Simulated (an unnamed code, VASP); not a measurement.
# CsBr in VASP and in the unnamed code

Contents of INCAR:

```
SYSTEM = CsBr
ALGO = Fast
EDIFF = 1E-6
ENCUT = 520
GGA = PE
ISIF = 2
ISMEAR = 0
LASPH = .TRUE.
LCHARG = .FALSE.
LREAL = .FALSE.
LWAVE = .FALSE.
NBANDS = 15
NELM = 100
PREC = Accurate
SIGMA = 0.05
```

The input KPOINTS:

```
k-points
0
G
  6 6 6
  0 0 0
```

Contents of POSCAR:

```
CsBr
1.0
    4.2860000000      0.0000000000      0.0000000000
    0.0000000000      4.2860000000      0.0000000000
    0.0000000000      0.0000000000      4.2860000000
Cs Br
1 1
Direct
    0.0291647224      0.0000000000      0.0000000000
    0.5000000000      0.5000000000      0.5000000000
```

Input for the unnamed code:

```yaml
crystal:
  lattice:
    - [4.286, 0.0, 0.0]
    - [0.0, 4.286, 0.0]
    - [0.0, 0.0, 4.286]
  atoms:
    - { symbol: Cs, position: [0.0291647224, 0.0, 0.0] }
    - { symbol: Br, position: [0.5, 0.5, 0.5] }
basis:
  ecutwfc: 420
kpoints:
  mp_grid: { grid: [6, 6, 6] }
hamiltonian:
  xc: pbe
scf:
  occupations: { method: gaussian, width: 0.05 }
output:
  forces: true
  stress: true
  eigenvalues: true
```

Change from the starting cell: all Cs atoms moved +0.125 Å, as atom 1 along Cartesian [1 0 0].

Alike in both runs: task single point; functional PBE; k mesh 6 × 6 × 6; occupations gaussian, width 0.05 eV; no spin polarisation.

```csv
,VASP,unnamed code
version,VASP 6.6.1,unnamed code
potentials or method,"VASP PAW PBE potentials, release 64 (Cs_sv, Br)","scalar-relativistic, plane waves, PAW"
plane-wave cutoff (eV),520,420
valence electrons in the cell,16,16
```

|  | VASP | unnamed code | unnamed code less VASP |
| --- | --- | --- | --- |
| gap on the k mesh at the Fermi level (eV) | 4.52 | 4.53 | +0.009 |
| least direct gap on the mesh (eV) | 4.52 | 4.53 | +0.009 |
| pressure (GPa) | 1.2 | 1.1 | -0.06 |
| rms of the force components (eV/Å) | 0.065 | 0.064 | -0.0012 |

Atom by atom the forces differ by 0.001 eV/Å (rms over components).

Caveats: spin-orbit coupling is left out, which moves the levels of the heavy elements.

How long it took:

|  | VASP | unnamed code |
| --- | --- | --- |
| wall time | not given | 4.9 s |
| run on | 1 core | 1 thread |
| processor | Intel Xeon Platinum 8259CL (Skylake/Cascade Lake) | not recorded |
| launch command | `mpirun -np 1 vasp_std > vasp.out` | `dft run input.yaml --threads 1 --pin off --max-ram 1228MiB --backend cpu --events-out ev --progress --plain --runs-dir out` |

Each time is that of a single run on a shared host, so it is rough. A time includes anything else that the run computed. The unnamed code was a development build.
